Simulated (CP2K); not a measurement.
# MnO under changes of volume

One of the cells (10.999 Å³/atom); the others are scaled copies at fixed shape and fractional positions:

```
Mn O
1.0
     3.14508    0.00000    0.00000
     1.57254    2.72372    0.00000
     1.57254    0.90791    2.56795
Mn O
1 1
Direct
  0.00000 0.00000 0.00000
  0.50000 0.50000 0.50000
```

The cell is a database's computed one.

```yaml
Program: CP2K 2026.2
Functional: PBEsol
Potentials_or_basis: GTH_POTENTIALS Mn GTH-PBE-q15; POTENTIAL_UZH O GTH-PBE-q6; TZVP-MOLOPT-SR-GTH, TZVP-MOLOPT-PBE-GTH basis
Density_cutoff: 8163 eV
k_mesh: 10 × 10 × 10
Occupations: fermi-dirac, width 0.05 eV
Spin: collinear spin, ferromagnetic start
Starting_moments: "[4.0, 0.0] μB"
```

```tsv
volume (Å³/atom)	energy over the lowest point (meV/atom)	pressure (GPa)	moment (μB per cell)
10.339	?	?	?
10.559	0.00	0.3	4.77
10.779	0.26	-2.5	4.80
10.999	5.63	-5.2	4.82
11.219	14.04	-7.1	4.87
11.439	24.63	-8.8	4.91
11.659	37.71	-10.6	4.94
```

Task: What does the run at 10.339 Å³/atom give?

Result: Energy over the lowest point 2.28 meV/atom; pressure 2.1 GPa; moment 4.68 μB per cell.

Worked out: A Birch-Murnaghan fit of order 3 (a polynomial in V^(-2/3)) to the other rows has its minimum at 10.64 Å³/atom with B0 = V·E''(V) = 182 GPa (rough, since the energies scatter). It gives 5.08 meV/atom at 10.339 Å³/atom, against the run's 2.28, and -dE/dV = 6.2 GPa, against 2.1. A parabola through the other rows of the moment, of slope 0.114 μB per Å³/atom there, extrapolates to 4.74 μB, against the run's 4.68.

Energies are extrapolated to zero smearing.

Caveats: the potentials were made for another functional, which shifts forces and pressure; the basis of atomic orbitals isn't converged, which shifts pressures, moduli and gaps; a cell with one magnetic atom can't hold antiferromagnetic order, which such compounds often take.

Time and hardware: 7 timed runs behind this (PBEsol single point; inputs of 2 atoms) took 1.8 to 3.7 min of wall time each (median 2.6 min), on one thread of Arm Neoverse V1. Launch command: `OMP_NUM_THREADS=1 cp2k.psmp -i mno_eos.inp -o mno_eos.out`. The hosts were shared with other jobs, which can slow a run.
